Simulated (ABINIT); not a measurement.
Crystal: PrBi.

```
Bi Pr
1.0
     0.00000    3.22400    3.22400
     3.22400    0.00000    3.22400
     3.22400    3.22400    0.00000
Bi Pr
1 1
Direct
  0.50000 0.50000 0.50000
  0.00000 0.00000 0.00000
```

Base run:

| Item | Value |
| --- | --- |
| Program | ABINIT 10.8.3 (patched build) |
| Functional | LDA |
| Potentials or basis | JTH PAW LDA v2.0 |
| Cutoff | 680 eV |
| k mesh | 6 × 6 × 6 |
| Occupations | fermi-dirac, width 0.05 eV |
| Spin | collinear spin, ferromagnetic start |
| Starting moments | [0.0, 2.0] μB |

Its results: band gap on the k mesh none (metal or under the smearing width); net moment 2.00 μB per cell.

The run is repeated on the same cell with these changes: k mesh from 6 × 6 × 6 to 4 × 4 × 4. What comes out?

Band gap on the k mesh none (metal or under the smearing width); net moment 0.02 μB per cell.

Caveats: some runs use coarse meshes; the magnetic or orbital state may not be the lowest; spin-orbit coupling is left out, which moves the levels of the heavy elements; without U or exact exchange the f levels are misplaced, which can close gaps and shift moments and volumes.

Of two timed runs behind this (LDA single point; inputs of 2 atoms), the shorter took 98 s of wall time and the longer 2.7 min, on one thread of Arm Neoverse V2. Launch command: `abinit run.abi > log 2>&1`. The hosts were shared, so the times are rough.
